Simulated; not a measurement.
# EuZn2As2 (P-3m1): notebook, part 2 of 2

## 3. Band structure, PBE, non-collinear spin, ferromagnetic start, spin-orbit coupling

input.yaml reads:

```yaml
crystal:
  lattice:
    - [4.2070070711, 0.0, 0.0]
    - [-2.1035035355, 3.6433749974, 0.0]
    - [0.0, 0.0, 7.0875974526]
  atoms:
    - { symbol: Eu, position: [0.0, 0.0, 0.0], spin: 6.999, spin_axis: [4.041, 4.041, 4.041] }
    - { symbol: As, position: [0.3333333333, 0.6666666667, 0.26694687] }
    - { symbol: As, position: [0.6666666667, 0.3333333333, 0.73305313] }
    - { symbol: Zn, position: [0.3333333333, 0.6666666667, 0.63249327] }
    - { symbol: Zn, position: [0.6666666667, 0.3333333333, 0.36750673] }
hamiltonian:
  xc: pbe
  pseudopotentials: { kind: paw_fr }
magnetization:
  noncollinear: true
  spin_orbit: true
kpoints:
  mp_grid: { grid: [5, 5, 3] }
  band_path:
    path:
      - [[0.0, 0.0, 0.0], [0.5, 0.0, 0.0], [0.3333333333, 0.3333333333, 0.0], [0.0, 0.0, 0.0], [0.0, 0.0, 0.5], [0.5, 0.0, 0.5], [0.3333333333, 0.3333333333, 0.5], [0.0, 0.0, 0.5]]
      - [[0.5, 0.0, 0.5], [0.5, 0.0, 0.0]]
      - [[0.3333333333, 0.3333333333, 0.0], [0.3333333333, 0.3333333333, 0.5]]
    npoints: 14
scf:
  occupations: { method: fermi_dirac, width: 0.05 }
  n_extra_bands: 12
output:
  forces: true
  stress: true
  eigenvalues: true
  fatbands: true
```

Potentials or basis: built-in PAW.

Command:

```console
dft run input.yaml --threads 2 --pin off --max-ram 5632MiB --backend cpu --events-out ev --progress --plain --runs-dir out
```

Standard output:

```text
Warning: output.stress: scf.convergence.dr2_threshold = 1e-7 eV (the SCF's general default) is looser than the 5e-10 eV advised for a printed stress (1e-10 eV for each atom of the cell: 5). What an SCF threshold leaves in a stress goes as its square root, and in the free energy as the threshold itself, and one threshold admits the most on a small cell: of the crystals measured, under no hybrid functional and no lock of the moments, on runs that ended without the residual-converged pass, on stresses that held no estimate of that error, the worst erred by over 100 MPa in a component at 1e-7 eV an atom and by under 5 at 1e-10. Set scf.convergence.dr2_threshold to 5e-10 eV or tighter. The threshold is an SCF's pass mark: one that does not reach it within its budget of iterations ends unconverged, or closes short of it on a stop that the run arms, and scf.convergence.dr2_threshold's page says what that costs each kind of run
Warning: RAYON_NUM_THREADS=2 ignored (pool sized by the plan → 2); use --threads N
Eu: projections on atomic orbitals take those of the free atom [Kr 4d10] 4f7 5s2 5p6 5d0 6s2, of charge +0.00 (hamiltonian.pseudopotentials.projection_atoms); the dataset's partial waves leave at most 9.9e-4 of an orbital's norm unspanned inside its sphere
scf.n_extra_bands = 12 over 71 filled bands (N_el = 71.0): the run solves 83 bands
Engine: dft, x86_64-unknown-linux-gnu
Pseudopotentials: kind: paw_fr
Pseudopotential: Eu, paw_fr, valence charge 17, recommended cutoff 420 eV (normal), Eu.paw#standard-fr
Pseudopotential: As, paw_fr, valence charge 15, recommended cutoff 420 eV (normal), As.paw#standard-fr
Pseudopotential: Zn, paw_fr, valence charge 12, recommended cutoff 420 eV (normal), Zn.paw#standard-fr
Functional definition: PBE
  parameter kappa = 0.804
  parameter beta = 0.06672455060314922
  exchange = pbe_x(kappa = kappa, mu = beta*pi^2/3)
  correlation = pbe_c(beta = beta)
Crystal: 5 atoms, lattice volume = 108.637 Å³
Basis set: ecut = 420 eV, 2081 PW (Γ), exchange–correlation on 60×60×96 points (8 copies of the dense FFT grid, shifted against one another)
Bands: 83, of which v1, the nominal top of the filled ones, is band 71 counted from 1 (70 counted from 0)
Symmetry: 2 space group operations
Magnetic group: BNS 2.4 (UNI 4), of the structure as read, at distance tolerance 4.8e-5 Å
k-points: 38 of 75
Projection manifold: j_resolved (fully-relativistic pseudo-atomic orbitals)
Non-local potential: Eu, projectors of the file, l = 0: 3, l = 1: 4, l = 2: 4, l = 3: 6
Non-local potential: As, projectors of the file, l = 0: 2, l = 1: 4, l = 2: 6, l = 3: 2
Non-local potential: Zn, projectors of the file, l = 0: 2, l = 1: 4, l = 2: 6, l = 3: 2
PAW form: soft (Blöchl's): semilocal exchange-correlation on the pseudo side does not see the compensation charge
PAW one-centre angular grid: Eu, 590 points (default); XC on 64 Gauss nodes
PAW one-centre angular grid: As, 590 points (default); XC on 64 Gauss nodes
[... 61 lines left out ...]
Magnetization: |M| = 6.8800 μB,  M = (-0.1931, +0.6083, +6.8504) μB
Absolute magnetization: 7.0411 μB (∫|m|, with the PAW one-centre terms)
Moment direction: turned by 0.9170 rad
  site 0: m = (-0.1879, +0.5919, +6.6654) μB, |m| = 6.6943 μB  (R = 1.27 Å)
  site 1: m = (+0.0007, -0.0023, -0.0255) μB, |m| = 0.0256 μB  (R = 1.04 Å)
  site 2: m = (+0.0007, -0.0023, -0.0255) μB, |m| = 0.0256 μB  (R = 1.04 Å)
  site 3: m = (+0.0000, -0.0000, -0.0003) μB, |m| = 0.0003 μB  (R = 1.04 Å)
  site 4: m = (+0.0000, -0.0000, -0.0003) μB, |m| = 0.0003 μB  (R = 1.04 Å)
Free energy (F): -25129.856236 eV
Harris-Foulkes:  -25129.856236 eV  (|F-HF|=4.36e-9)
Internal energy: -25129.832009 eV  (E = F + TS)
E sigma→0 (E₀):  -25129.844123 eV
Entropy (-TS):   -0.024227 eV (-4.845 meV/atom)
Fermi energy:    10.957209 eV
--- Per-component energies (eV) ---
  E_band       = -369.957478
  E_kinetic    = 824.905210
  E_local      = -8764.778996  (includes V_loc(G=0)·N_el)
  E_nonlocal   = 355.164468
  E_hartree    = 4116.202236
  E_xc         = -613.029802
  E_vxc        = -469.349116  (∫ρ·V_xc dr)
  E_paw        = -13720.947387  (= ΣΔE_a)
  E_vpaw       = -548.304283  (= ΣTr[D̂ρ^β])
  E_aug_tail   = -0.000645  (compensation charges beyond the density's cutoff)
  E_ewald      = -7327.347093
  E_smearing   = -0.024227  (= −TS)
  E_closure    = 0.000000  (closes the sum)
  Σ components = -25129.856236   (vs F -25129.856236, Δ=0.00e0)
--- Forces (eV/Å), atoms counted from 1 ---
  atom   1  Eu     0.00000000     0.00000000     0.00000000
  atom   2  As    -0.00013506     0.00042846    -0.17837163
  atom   3  As     0.00013506    -0.00042846     0.17837163
  atom   4  Zn    -0.00007001     0.00023190     0.06324159
  atom   5  Zn     0.00007001    -0.00023190    -0.06324159
  max |Σ_I F_I| component: 0.00e0 eV/Å
--- Stress (GPa, compression-positive) ---
        1.751954       0.000523      -0.000590
        0.000524       1.755251       0.002089
       -0.000567       0.002034      -0.016832
  P = ⅓ Tr σ = 1.1635 GPa (11.635 kbar)
--- Band table (eV; the first three rows and the last of 38) ---
  k-point 0: bands = ["-30.5085", "-27.4776", "-24.9980", "-24.9980", "-24.9955", "-24.9954", "-24.9877", "-24.9874", "-24.9865", "-24.9862", "-24.2751", "-24.2750", "-24.2707", "-24.2707", "-24.2650", "-24.2646", "-24.2612", "-24.2608", "-24.2592", "-24.2590", "-24.2584", "-24.2582", "-11.4792", "-10.8235", "-8.1278", "-7.1212", "-6.6198", "-5.9360", "-1.5286", "-1.5160", "-0.3099", "-0.2459", "2.9533", "2.9554", "2.9752", "2.9768", "3.0814", "3.0831", "3.0841", "3.0859", "3.3236", "3.3260", "3.3429", "3.3530", "3.4188", "3.4203", "3.5215", "3.5255", "3.5871", "3.5897", "3.6077", "3.6099", "5.1769", "5.2982", "8.8428", "8.9340", "8.9590", "9.0643", "9.7824", "9.8941", "9.9020", "10.2213", "10.3538", "10.3714", "10.4750", "10.5020", "10.6043", "10.6348", "10.7858", "10.8161", "11.1427", "11.1671", "11.2111", "11.3992", "11.4050", "12.0336", "12.5179", "12.7102", "12.7485", "13.2218", "13.2756", "13.4196", "13.4971"]
  k-point 1: bands = ["-30.5086", "-27.4777", "-24.9981", "-24.9980", "-24.9955", "-24.9954", "-24.9877", "-24.9874", "-24.9865", "-24.9862", "-24.2751", "-24.2750", "-24.2708", "-24.2706", "-24.2650", "-24.2646", "-24.2612", "-24.2608", "-24.2592", "-24.2591", "-24.2584", "-24.2582", "-11.4793", "-10.8240", "-8.1279", "-7.1229", "-6.6250", "-5.9360", "-1.3085", "-1.2702", "-0.6101", "-0.5663", "2.9472", "2.9493", "2.9811", "2.9828", "3.0364", "3.0459", "3.0877", "3.0890", "3.2388", "3.2527", "3.3304", "3.3327", "3.4231", "3.4247", "3.5313", "3.5340", "3.5735", "3.5739", "3.5820", "3.5845", "5.9745", "6.0558", "8.5536", "8.7721", "9.0781", "9.1805", "9.1943", "9.3232", "9.6278", "9.6928", "9.8215", "9.9886", "10.1912", "10.4800", "10.5746", "10.5967", "10.6646", "10.7979", "10.8173", "10.8907", "10.9670", "12.1410", "12.1593", "12.6585", "12.6846", "13.2198", "13.2683", "13.3673", "13.5846", "14.1802", "14.1828"]
  k-point 2: bands = ["-30.5057", "-27.4738", "-24.9980", "-24.9978", "-24.9954", "-24.9953", "-24.9877", "-24.9873", "-24.9865", "-24.9861", "-24.2749", "-24.2748", "-24.2706", "-24.2705", "-24.2650", "-24.2645", "-24.2612", "-24.2607", "-24.2591", "-24.2589", "-24.2583", "-24.2581", "-11.5038", "-10.8250", "-8.1847", "-7.1512", "-6.5941", "-6.0178", "-1.2168", "-1.1930", "-0.2483", "-0.2079", "2.9760", "2.9767", "3.0082", "3.0099", "3.0540", "3.0573", "3.1200", "3.1213", "3.3240", "3.3273", "3.3644", "3.3656", "3.4434", "3.4453", "3.5136", "3.5182", "3.5551", "3.5566", "3.6219", "3.6256", "5.6569", "5.7709", "7.1045", "7.1760", "8.0799", "8.2040", "8.6092", "8.6929", "9.4224", "9.4630", "9.6737", "9.7111", "10.2790", "10.4563", "10.4778", "10.6110", "10.6796", "10.7896", "10.8595", "11.6055", "11.8603", "12.1681", "12.4175", "13.0858", "13.3099", "13.4524", "13.5758", "13.7876", "13.9299", "13.9987", "14.3400"]
  k-point 37: bands = ["-30.5019", "-27.4687", "-24.9978", "-24.9977", "-24.9953", "-24.9952", "-24.9875", "-24.9873", "-24.9863", "-24.9862", "-24.2748", "-24.2746", "-24.2704", "-24.2703", "-24.2649", "-24.2646", "-24.2611", "-24.2609", "-24.2590", "-24.2589", "-24.2581", "-24.2580", "-11.5356", "-10.8281", "-8.2555", "-7.1885", "-6.5639", "-6.1153", "-0.6884", "-0.6706", "-0.2147", "-0.1899", "3.0209", "3.0254", "3.0335", "3.0359", "3.0644", "3.0648", "3.1637", "3.1646", "3.3430", "3.3484", "3.3979", "3.3995", "3.4240", "3.4271", "3.4880", "3.4912", "3.5663", "3.5697", "3.6647", "3.6727", "5.7588", "5.8250", "5.9127", "5.9556", "7.5976", "7.6583", "7.7642", "7.8896", "8.6098", "8.7534", "9.0151", "9.1766", "10.2441", "10.3815", "10.4637", "10.5867", "10.6489", "10.7348", "10.7995", "11.9557", "12.3311", "12.4835", "12.7157", "13.1555", "13.3997", "14.0076", "14.0958", "14.1143", "14.2271", "14.6289", "14.8158"]
```

It took 7.8 min on 2 threads of Intel Xeon Platinum 8488C (Sapphire Rapids), shared host; peak memory 1.5 GiB.

What came out:

* Free energy: -25129.8562 eV
* Pressure: 1.2 GPa
* Largest force: 0.178 eV/Å
* Band gap on the k mesh: none (metal or under the smearing width)
* Net moment: 6.88 μB per cell
* Absolute moment: 7.04 μB per cell

Forces on the atoms (eV/Å):
```
Eu   0.000  0.000  0.000
As   0.000  0.000 -0.178
As   0.000  0.000  0.178
Zn   0.000  0.000  0.063
Zn   0.000  0.000 -0.063
```

Levels at the corners of the path, in eV from the Fermi level:
```tsv
point	band 67	band 68	band 69	band 70	band 71	band 72	band 73	band 74	band 75	band 76
Γ	-0.35	-0.32	-0.17	-0.14	0.19	0.21	0.25	0.44	0.45	1.08
M	-0.48	-0.39	-0.28	-0.22	-0.15	-0.15	0.15	2.04	2.36	2.40
K	-0.51	-0.38	-0.33	-0.23	-0.18	2.31	2.33	2.47	2.56	2.59
Γ	-0.35	-0.32	-0.17	-0.14	0.19	0.21	0.25	0.44	0.45	1.08
A	-0.39	-0.36	-0.23	-0.23	-0.20	-0.13	-0.04	1.20	1.29	1.66
L	-0.42	-0.35	-0.25	-0.21	-0.06	-0.03	0.47	1.08	1.18	1.48
H	-0.50	-0.39	-0.32	-0.22	-0.17	1.23	1.27	1.57	1.64	3.05
A	-0.39	-0.36	-0.23	-0.23	-0.20	-0.13	-0.04	1.20	1.29	1.66
L	-0.42	-0.35	-0.25	-0.21	-0.06	-0.03	0.47	1.08	1.18	1.48
M	-0.48	-0.39	-0.28	-0.22	-0.15	-0.15	0.15	2.04	2.36	2.40
K	-0.51	-0.38	-0.33	-0.23	-0.18	2.31	2.33	2.47	2.56	2.59
H	-0.50	-0.39	-0.32	-0.22	-0.17	1.23	1.27	1.57	1.64	3.05
```

Moments on the atoms (μB; x, y, z):
```
Eu  -0.18  0.56  6.32
As   0.00  0.00 -0.02
As   0.00  0.00 -0.02
Zn   0.00  0.00  0.00
Zn   0.00  0.00  0.00
```

Caveat: a cell with one magnetic atom can't hold antiferromagnetic order, which such compounds often take; without U or exact exchange the f levels are misplaced, which can close gaps and shift moments and volumes; the thresholds are loose for stress. The state reached can hang on the start; a lower one may exist.
